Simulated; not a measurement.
(001) slab cut from the bulk of Sc2Al, 15 Å of vacuum:

```yaml
crystal:
  lattice:
    - [4.89866, 0.00000, 0.00000]
    - [-2.44933, 4.24236, 0.00000]
    - [0.00000, 0.00000, 25.77958]
  atoms:
    - { symbol: Sc, position: [0.66667, 0.33333, 0.29093] }
    - { symbol: Al, position: [0.33333, 0.66667, 0.29093] }
    - { symbol: Sc, position: [0.00000, 0.00000, 0.35066] }
    - { symbol: Sc, position: [0.33333, 0.66667, 0.41040] }
    - { symbol: Al, position: [0.66667, 0.33333, 0.41040] }
    - { symbol: Sc, position: [0.00000, 0.00000, 0.47013] }
    - { symbol: Sc, position: [0.66667, 0.33333, 0.52987] }
    - { symbol: Al, position: [0.33333, 0.66667, 0.52987] }
    - { symbol: Sc, position: [0.00000, 0.00000, 0.58960] }
    - { symbol: Sc, position: [0.33333, 0.66667, 0.64934] }
    - { symbol: Al, position: [0.66667, 0.33333, 0.64934] }
    - { symbol: Sc, position: [0.00000, 0.00000, 0.70907] }
```

Theory: DFT PBE, scalar-relativistic, plane waves, PAW. Cutoff 420 eV; k points 9×9×1 on the computed 12-atom cell (Γ-centred); Gaussian smearing, width 0.10 eV; no spin polarisation. The cell repeats along c with a dipole correction in the vacuum.

This base run converges in 9 iterations with a largest force of 0.749 eV/Å and a work function of 2.84 eV on the top face.

One setting at a time is then changed, some of them on purpose to poor values; changes count from the base run, energies are extrapolated to zero smearing, γ keeps the base's bulk energy, atoms stay where they are, and risky runs are capped at 50 to 100 iterations.

Q: What does each change do? the slab thickened to 18 atoms (same faces, atoms at the bulk's places); the slab thickened to 24 atoms (same faces, atoms at the bulk's places); the slab thinned to 6 atoms (same faces, atoms at the bulk's places); vacuum of 22 Å; k mesh 2×2×1; field of 0.6 V/Å along c; no dipole correction, vacuum of 5 Å; cutoff 700 eV.

A:
```json
{"change": "the slab thickened to 18 atoms (same faces, atoms at the bulk's places)", "outcome": "converged", "SCF iterations": "9", "ΔE (meV/atom)": "-109.4", "Δγ (J/m²)": "-0.008", "Δφ top (eV)": "0.00", "largest force (eV/Å)": "0.742", "largest change of a force (eV/Å)": ""}
{"change": "the slab thickened to 24 atoms (same faces, atoms at the bulk's places)", "outcome": "converged", "SCF iterations": "10", "ΔE (meV/atom)": "-163.4", "Δγ (J/m²)": "-0.009", "Δφ top (eV)": "+0.01", "largest force (eV/Å)": "0.749", "largest change of a force (eV/Å)": ""}
{"change": "the slab thinned to 6 atoms (same faces, atoms at the bulk's places)", "outcome": "converged", "SCF iterations": "9", "ΔE (meV/atom)": "+320.8", "Δγ (J/m²)": "-0.010", "Δφ top (eV)": "-0.02", "largest force (eV/Å)": "0.864", "largest change of a force (eV/Å)": ""}
{"change": "vacuum of 22 Å", "outcome": "converged with warnings", "SCF iterations": "9", "ΔE (meV/atom)": "0.0", "Δγ (J/m²)": "0.000", "Δφ top (eV)": "0.00", "largest force (eV/Å)": "0.749", "largest change of a force (eV/Å)": "0.000"}
{"change": "k mesh 2×2×1", "outcome": "converged", "SCF iterations": "12", "ΔE (meV/atom)": "+54.0", "Δγ (J/m²)": "+0.250", "Δφ top (eV)": "", "largest force (eV/Å)": "1.004", "largest change of a force (eV/Å)": "0.358"}
{"change": "field of 0.6 V/Å along c", "outcome": "converged", "SCF iterations": "13", "ΔE (meV/atom)": "-31.1", "Δγ (J/m²)": "", "Δφ top (eV)": "", "largest force (eV/Å)": "0.688", "largest change of a force (eV/Å)": "0.061"}
{"change": "no dipole correction, vacuum of 5 Å", "outcome": "converged", "SCF iterations": "10", "ΔE (meV/atom)": "-15.9", "Δγ (J/m²)": "-0.074", "Δφ top (eV)": "", "largest force (eV/Å)": "0.612", "largest change of a force (eV/Å)": "0.266"}
{"change": "cutoff 700 eV", "outcome": "converged", "SCF iterations": "10", "ΔE (meV/atom)": "-0.8", "Δγ (J/m²)": "", "Δφ top (eV)": "0.00", "largest force (eV/Å)": "0.749", "largest change of a force (eV/Å)": "0.000"}
```

Cost: 9 runs of about 12 core-minutes in all, on Arm Neoverse V1 (shared hosts).